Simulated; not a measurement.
## WN2: energy along a strain

WN2, P6_3/mmc, a = 2.902 Å, c = 7.740 Å. The structure is a Materials Project entry; whether it is the stable form wasn't checked. The program: PBEsol, PAW, 420 eV, Γ-centred 12×12×4 mesh on 6 atoms, Gaussian smearing 0.05 eV; no spin polarisation. Cell vectors (Å): 2.902 0.000 0.000; -1.451 2.513 0.000; 0.000 0.000 7.740. The cell is strained by x per cent times the pattern (1 -1 0 0 0 0) in the order xx yy zz yz xz xy (engineering shears), with fractional coordinates held. y is the free energy over the start, V0 = 9.405 Å³/atom.

| x (%) | y (meV/atom) |
| --- | --- |
| -4.00 | ? |
| -3.00 | 23.28 |
| -2.00 | 10.22 |
| -1.00 | 2.52 |
| 0.00 | 0.00 |
| 1.00 | 2.45 |
| 2.00 | 9.75 |
| 3.00 | 21.74 |
| 3.50 | 29.44 |
| 4.00 | 38.27 |

Task: Fit y = c2 x² + c3 x³ to the other rows, get the stiffness along the pattern, and predict the missing energy.

Result: Least squares on the rows shown. y = 2.5016 x² − 0.027839 x³. The clamped-ion stiffness p·C·p = 2 × 25.02 eV × 160.2 / 9.405 Å³ = 852 GPa. At x = -4.00 the fit asked for gives 41.81 meV/atom. The run gave 41.91 meV/atom, so the fit is 0.10 meV/atom too low, a small miss on the scale of the series.

Spin–orbit coupling is left out, which can shift energies with elements as heavy as these.

Cost: 10 runs of about 1.3 core-minutes in all, on Intel Xeon Platinum 8375C (Ice Lake) (shared hosts).